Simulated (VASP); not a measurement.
A calculation with VASP 6.6.1 of TiNi (ASE script, structure from a POSCAR):

File run.py:

```python
from ase.calculators.vasp import Vasp
from ase.dft.bandgap import bandgap
from ase.io import read

atoms = read('POSCAR')
atoms.set_initial_magnetic_moments([1.0, 1.0])
calc = Vasp(
    directory='calc',
    xc='pbe',
    pp='PBE',
    setups='minimal',
    prec='Accurate',
    encut=500,
    ediff=1e-06,
    ismear=0,
    sigma=0.02,
    lreal=False,
    lasph=True,
    nelm=120,
    algo='Normal',
    isif=2,
    lwave=False,
    lcharg=True,
    ispin=2,
    lorbit=11,
    lmaxmix=4,
    lelf=True,
    lvhar=True,
    kpts=[9, 9, 9],
    gamma=True,
    nbands=18,
)
atoms.calc = calc

print('energy (eV):', atoms.get_potential_energy())
print('free energy (eV):', atoms.get_potential_energy(force_consistent=True))
print('forces (eV/A):')
print(atoms.get_forces())
print('stress (eV/A^3, Voigt):', atoms.get_stress())
print('Fermi level (eV):', calc.get_fermi_level())
print('moment (muB):', atoms.get_magnetic_moment())
print('site moments (muB):', atoms.get_magnetic_moments())
gap, top, bottom = bandgap(calc)
print('band gap (eV):', gap, 'from (spin, k, band)', top, 'to', bottom)
```

File POSCAR:

```
TiNi
1.0
    2.9880661300      0.0000000000      0.0000000000
    0.0000000000      2.9880661300      0.0000000000
    0.0000000000      0.0000000000      2.9880661300
Ni Ti
1 1
Direct
    0.0000000000      0.0000000000      0.0000000000
    0.5000000000      0.5000000000      0.5000000000
```

Potentials or basis: VASP PAW PBE potentials, release 64 (Ni, Ti).

The run is started by

```sh
$ python run.py
```

The cell comes from a database or a generator and needn't be the stable form of this composition.

Question: Write the same calculation in another form: native input, structure from a POSCAR.

Answer: As run:

The input INCAR:

```
  ALGO = Normal
  EDIFF = 1E-6
  ENCUT = 500
  GGA = PE
  ISIF = 2
  ISMEAR = 0
  ISPIN = 2
  LASPH = True
  LCHARG = False
  LMAXMIX = 4
  LORBIT = 11
  LREAL = False
  LWAVE = False
  MAGMOM = 1 1
  NELM = 120
  PREC = Accurate
  SIGMA = 0.02
```

File KPOINTS:

```
k-points
0
Gamma
  9 9 9
```

POSCAR

```
TiNi
1.0
    2.9880661300      0.0000000000      0.0000000000
    0.0000000000      2.9880661300      0.0000000000
    0.0000000000      0.0000000000      2.9880661300
Ni Ti
1 1
Direct
    0.0000000000      0.0000000000      0.0000000000
    0.5000000000      0.5000000000      0.5000000000
```

Potentials or basis: VASP PAW PBE potentials, release 64 (Ni, Ti).

Run with:

```sh
$ cat potpaw_PBE.64/Ni/POTCAR potpaw_PBE.64/Ti/POTCAR > POTCAR
$ mpirun -np 1 vasp_std > vasp.out
```

Both were run:

|  | ASE script, structure from a POSCAR | native input, structure from a POSCAR |
| --- | --- | --- |
| Pressure | 2.7 GPa | 2.9 GPa |
| Band gap on the k mesh | none (metal or under the smearing width) | none (metal or under the smearing width) |
| Net moment | 0.35 μB per cell | 0.35 μB per cell |
| Site moments | Ni +0.14; Ti +0.20 μB | Ni +0.14; Ti +0.20 μB |
| Valence electrons inside the program's atomic spheres | Ni 9.36; Ti 3.66 | Ni 9.37; Ti 3.66 |

Keys that steer only the numerical path or the files written may differ.

Timing: of two timed runs behind this (PBE single point; inputs of 2 atoms), the shorter needed 12 s of wall time and the longer 22 s, on one MPI rank of Intel Xeon 6975P-C (Granite Rapids). The hosts were shared with other jobs.
